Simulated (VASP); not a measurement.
MnSe:

```
Se Mn
1.0
     0.00000    2.91000    2.91000
     2.91000    0.00000    2.91000
     2.91000    2.91000    0.00000
Se Mn
1 1
Direct
  0.76462 0.72483 0.74638
  0.99750 0.01012 0.00168
```

The cell isn't the ideal one: atoms moved at random, drawn with an rms of 0.05 Å.

* Program: VASP 6.6.1
* Task: relaxation of the atoms
* Functional: RPBE
* Dispersion: D4
* Potentials or basis: VASP PAW PBE potentials, release 64 (Se, Mn_pv)
* Cutoff: 520 eV
* k mesh: 8 × 8 × 8
* Occupations: fermi-dirac, width 0.05 eV
* Spin: collinear spin, ferromagnetic start
* Starting moments: [0.0, 4.0] μB
* Hubbard terms: Mn d U = 4.5 eV

At the start: pressure 4.6 GPa; volume 24.64 Å³/atom.

Question: Where does the relaxation end?

Answer: Over 7 steps the energy falls by 32.5 meV/atom; space group F-43m (No. 216, to 0.05 Å); moment 5.00 μB per cell.

Step by step:
```tsv
step	energy change (eV)	largest force (eV/Å)	pressure (GPa)
1	0.0000	1.0247	4.59
2	-0.0398	0.6021	4.27
3	-0.0636	0.1384	4.09
4	-0.0635	0.1385	4.09
5	-0.0645	0.0753	4.09
6	-0.0649	0.0120	4.09
7	-0.0649	0.0076	4.08
```

Final structure:
```xyz
2
Lattice="0.0000 2.9100 2.9100 2.9100 0.0000 2.9100 2.9100 2.9100 0.0000" Properties=species:S:1:pos:R:3 pbc="T T T"
Se    4.2812    4.3970    4.3343
Mn    5.7354    2.9429    2.8791
```

Caveat: the PAW data sets were made with another functional, which shifts forces and pressure a little; a cell with one magnetic atom can't hold antiferromagnetic order, which such compounds often take.

The RPBE+D4+U relaxation behind this (2 atoms in its input) took 21 min on one MPI rank of Intel Xeon Platinum 8488C (Sapphire Rapids). Launch command: `mpirun -np 1 vasp_std > vasp.out`. The host was shared with other jobs, which can slow a run.
